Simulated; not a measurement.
# ScS: the change of pressure and energy less free atoms with volume scale

All results are calculated. Periodic Kohn-Sham DFT of a crystal at fixed atoms, scaled to volume_scale times the given cell; pressure positive in compression, energy less spherical unpolarised free atoms, largest_vzz the field gradient of largest size among the nuclei.

The cell before it is scaled or strained (space group Fm-3m, No. 225):
```
CELL_PARAMETERS angstrom
0.00000 2.58300 2.58300
2.58300 0.00000 2.58300
2.58300 2.58300 0.00000
ATOMIC_POSITIONS crystal
Sc 0.50000 0.50000 0.50000
S 0.00000 0.00000 0.00000
```

Settings of every row: method all-electron LAPW; functional PBE; relativity scalar; k mesh 10x10x10; filling fermi-dirac; smearing width 0.02 eV; basis error target 0.25 meV/atom; nucleus gaussian.

Atom start moment: 0 on all atoms.

| row | volume scale | V (Å³/atom) | pressure (GPa) | energy less free atoms (eV/atom) |
| --- | --- | --- | --- | --- |
| 1 | 0.9405 | 16.208 | 10.97 | -6.1652 |
| 2 | 0.97 | 16.716 | 6.775 | -6.1932 |
| 3 | 1 | 17.233 | 3.117 | -6.209 |
| 4 | 1.03 | 17.75 | -0.019 | -6.2138 |
| 5 | 1.06 | 18.267 | ? | ? |

Question: what pressure and energy less free atoms should row 5 give?

Worked fit of pressure. Take u = (V_r/V)^(2/3) − 1 with V_r = 16.974 Å³ an atom, which is twice the finite (Eulerian) strain; such expansions in the strain, on which the Birch-Murnaghan equation of state is built, carry the rest volume and the bulk modulus. The shown rows have u = 0.03126, 0.01026, -0.01004, -0.02936. Least squares give pressure = 4.8784 + 180.367 × u + 463.05 × u² GPa; a straight line predicts inner rows, each left out in turn, worse (root mean square 0.27 against 0.0061 GPa). The rows lie off it by 0.001, -0.003, 0.003, -0.001. The pressure vanishes at u = -0.0292, or V = 17.75 Å³ an atom, and there the bulk modulus at fixed shape and fractions is B = −V dP/dV = (2/3)(1 + u) dP/du = 99.2 GPa. The withheld row has u = -0.04776, so the fit gives 4.8784 + 180.367 × (-0.04776) + 463.05 × (-0.04776)² = -2.680 GPa.

The calculation gave -2.706 GPa. The fit lies 0.026 GPa (0.19 % of the column's range) above it; its largest miss of a shown row is 0.003 GPa. This row lies beyond the range of the fit.

Worked fit of energy less free atoms. Take u = (V_r/V)^(2/3) − 1 with V_r = 16.974 Å³ an atom, which is twice the finite (Eulerian) strain; such expansions in the strain, on which the Birch-Murnaghan equation of state is built, carry the rest volume and the bulk modulus. The shown rows have u = 0.03126, 0.01026, -0.01004, -0.02936. Least squares give energy less free atoms = −6.20257 + 0.7762 × u + 13.408 × u² eV/atom; a straight line predicts inner rows, each left out in turn, worse (root mean square 0.0078 against 1.8e-05 eV/atom). All shown rows lie on it to the printed digit. Its lowest point lies at u = -0.0289, or V = 17.74 Å³ an atom, and the curvature there gives the bulk modulus at fixed shape and fractions, B = (4/9)(1 + u)² E″(u)/V = 102 GPa. The withheld row has u = -0.04776, so the fit gives −6.20257 + 0.7762 × (-0.04776) + 13.408 × (-0.04776)² = -6.2091 eV/atom.

The calculation gave -6.2093 eV/atom. The fit lies 0.0002 eV/atom (0.41 % of the column's range) above it; its largest miss of a shown row is 0.0000 eV/atom. This row lies beyond the range of the fit.

Time and hardware: 5 timed runs behind this (inputs of 2 atoms) needed 10 to 19 s of wall time each (median 11 s), on one thread (processor not recorded). The program was a development build.
